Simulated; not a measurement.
## Relaxation of SrPd5

Computed with an electronic-structure code, DFT r2SCAN, scalar-relativistic, plane waves, PAW. (500 eV cutoff, 12×12×8 k-mesh, Gaussian smearing of 0.10 eV, no spin polarisation)

What was changed: relaxed at 3 GPa.

Command:

```bash
dft run input.yaml --threads 1 --pin off --max-ram 2560MiB --backend cpu --events-out ev --progress --plain --runs-dir out
```

Input:

```yaml
crystal:
  lattice:
    - [5.3638381944, 0.0, 0.0]
    - [-2.6819190972, 4.6452201382, 0.0]
    - [0.0, 0.0, 4.344105301]
  atoms:
    - { symbol: Sr, position: [0.0, 0.0, 0.0] }
    - { symbol: Pd, position: [0.3333333333, 0.6666666667, 0.0] }
    - { symbol: Pd, position: [0.6666666667, 0.3333333333, 0.0] }
    - { symbol: Pd, position: [0.5, 0.0, 0.5] }
    - { symbol: Pd, position: [0.5, 0.5, 0.5] }
    - { symbol: Pd, position: [0.0, 0.5, 0.5] }
basis:
  ecutwfc: 500
kpoints:
  mp_grid: { grid: [12, 12, 8] }
hamiltonian:
  xc: r2scan
scf:
  occupations: { method: gaussian, width: 0.1 }
output:
  forces: true
  stress: true
  eigenvalues: true
  write_density: true
  write_potential: true
  elf: true
  volumetric_format: npy
relax:
  adjacent_minimum: "off"
  f_tol: 0.008
  max_steps: 50
  cell: { stress_tol: 0.08, p_target: 3.0 }
```

F is the free energy. Steps run on the plane waves of an earlier cell, but the last one, and at times one on the way, on a freshly chosen basis, so a repeated geometry can differ a little in energy. The relaxation lowers the enthalpy F + PV at the target pressure, so F itself can rise.

Steps:

| step | F − F(1) (eV) | largest force component (eV/Å) | V (Å³/atom) | P (GPa) |
| --- | --- | --- | --- | --- |
| 1 | 0.0000 | 0.000 | 18.040 | 3.70 |
| 2 | -0.0169 | 0.000 | 18.192 | 2.50 |
| 3 | -0.0107 | 0.000 | 18.128 | 2.98 |
| 4 | -0.0113 | 0.000 | 18.128 | 2.98 |

Relaxed structure:

```xyz
6
Lattice="5.3675 0.0000 0.0000 -2.6837 4.6484 0.0000 0.0000 0.0000 4.3593" Properties=species:S:1:pos:R:3 pbc="T T T"
Sr    0.0000    0.0000    0.0000
Pd    0.0000    3.0989    0.0000
Pd    2.6837    1.5495    0.0000
Pd    2.6837    0.0000    2.1797
Pd    1.3419    2.3242    2.1797
Pd   -1.3419    2.3242    2.1797
```

The structure is hexagonal, space group P6/mmm (No. 191). The conventional cell has a = 5.367 Å, b = 5.367 Å, c = 4.359 Å, α = 90.00°, β = 90.00°, γ = 120.00°. Around Sr (site symmetry 6/mmm) lie 18 Pd at 3.10 to 3.46 Å. Pd (site symmetry -6m2) has 6 Pd at 2.67 Å as nearest neighbours. Around Pd (site symmetry mmm) lie 8 Pd at 2.67 to 2.68 Å.

The run converged. Time: 6.2 min on 1 thread of Arm Neoverse V1 (shared host), peak memory 0.92 GiB.